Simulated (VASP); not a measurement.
# HgSe: convergence, core levels, initial state

HgSe, F-43m (no. 216), 2 atoms in the cell. PBEsol, core levels, initial state; PAW potentials Hg, Se (PBE set). VASP 6.6.1.

Wanted: core level below the reference within 0.02 eV.

POSCAR:
```
HgSe
1.0
    0.0000000000      3.0390000000      3.0390000000
    3.0390000000      0.0000000000      3.0390000000
    3.0390000000      3.0390000000      0.0000000000
Hg Se
1 1
Direct
    0.0000000000      0.0000000000      0.0000000000
    0.7500000000      0.7500000000      0.7500000000
```

The series start from ENCUT (eV): 350; k mesh: 11 × 11 × 11; EDIFF (eV): 1e-7; PREC: Accurate; LREAL: no; ALGO: Normal. Each series keeps the choices made before it, and each single choice may use up half of a tolerance.

## ENCUT (eV)

| ENCUT (eV) | Core level below the reference, largest deviation (eV) | SCF iterations | Time (s) |
|---|---|---|---|
| 250 | 0.072 | 14 | 3.8 |
| 300 | 0.044 | 14 | 3.9 |
| 350 | 0.009 | 13 | 6.2 |
| 450 | 0.006 | 13 | 8.1 |
| 500 | 0.003 | 13 | 7.5 |
| 600 (reference) | 0.000 | 13 | 12 |

Chosen: 350, the loosest value from which every tighter one stays within half of the tolerance.

## k mesh

| k mesh | Core level below the reference, largest deviation (eV) | SCF iterations | Time (s) |
|---|---|---|---|
| 2 × 2 × 2 | 0.413 | 13 | 2.1 |
| 3 × 3 × 3 | 0.126 | 15 | 2.4 |
| 4 × 4 × 4 | 0.045 | 14 | 2.6 |
| 5 × 5 × 5 | 0.017 | 14 | 2.8 |
| 6 × 6 × 6 | 0.009 | 14 | 3.6 |
| 7 × 7 × 7 | 0.004 | 13 | 3.3 |
| 9 × 9 × 9 | 0.001 | 13 | 4.5 |
| 11 × 11 × 11 | 0.001 | 13 | 6.2 |
| 13 × 13 × 13 | 0.000 | 13 | 8.6 |
| 15 × 15 × 15 (reference) | 0.000 | 13 | 12 |

Chosen: 6 × 6 × 6.

## EDIFF (eV)

| EDIFF (eV) | Core level below the reference, largest deviation (eV) | SCF iterations | Time (s) |
|---|---|---|---|
| 0.0001 | 0.008 | 10 | 2.7 |
| 1e-5 | 0.007 | 11 | 2.7 |
| 1e-6 | 0.001 | 13 | 3.3 |
| 1e-7 | 0.001 | 14 | 3.6 |
| 1e-8 (reference) | 0.000 | 17 | 4.0 |

Chosen: 0.0001.

## PREC

| PREC | Core level below the reference, largest deviation (eV) | SCF iterations | Time (s) |
|---|---|---|---|
| Accurate | 0.000 | 10 | 2.7 |
| Normal | 0.000 | 10 | 1.8 |

Chosen: Accurate; Normal would be accurate enough too and is faster here.

## LREAL

| LREAL | Core level below the reference, largest deviation (eV) | SCF iterations | Time (s) |
|---|---|---|---|
| no | 0.000 | 10 | 2.7 |
| Auto | 0.000 | 10 | 4.3 |

Chosen: no; no other choice that stays within half of the tolerance saves 30 % of the time.

## ALGO

| ALGO | Core level below the reference, largest deviation (eV) | SCF iterations | Time (s) |
|---|---|---|---|
| Normal | 0.000 | 10 | 2.7 |
| Fast | 0.004 | 10 | 2.7 |
| All | 0.007 | 12 | 3.6 |

Chosen: Normal.

## All choices together

| Input | Core level below the reference, largest deviation (eV) | Time (s) |
|---|---|---|
| defaults, on a 9 × 9 × 9 mesh (naive) | 0.029 | 1.1 |
| chosen settings | 0.004 | 2.7 |
| reference settings throughout | 0.000 | 26 |

The tolerance is met.

Values of the reference run: Core level below the reference: 92.38, 47.44 eV below the Fermi level.

## The input

INCAR:
```
SYSTEM = HgSe
GGA = PS ; PREC = Accurate
ENCUT = 350 ; EDIFF = 1E-4
LREAL = .False. ; LASPH = .True.
ALGO = Normal ; NELM = 120
LWAVE = .False. ; LCHARG = .False.
ISMEAR = 0 ; SIGMA = 0.02
ICORELEVEL = 1 ; KPAR = 2
```

KPOINTS:
```
Automatic mesh
0
Gamma
  6 6 6
  0 0 0
```

Commands:
```
cat potpaw_PBE.64/Hg/POTCAR potpaw_PBE.64/Se/POTCAR > POTCAR
mpirun -np 2 vasp_std > vasp.out
```

Limits: Levels are depths of Hg 4f, Se 3d below the Fermi level.

The chosen input took VASP 6.6.1 2.7 s on 2 cores (Intel Xeon 6975P-C (Granite Rapids)), a shared host.

## An input that fails: threshold far too loose

It runs to its end, but against the unchanged starting input it is off by 0.074 eV in the core level below the reference.

Changes against the starting input:
```
- EDIFF = 1e-07
+ EDIFF = 0.01
```
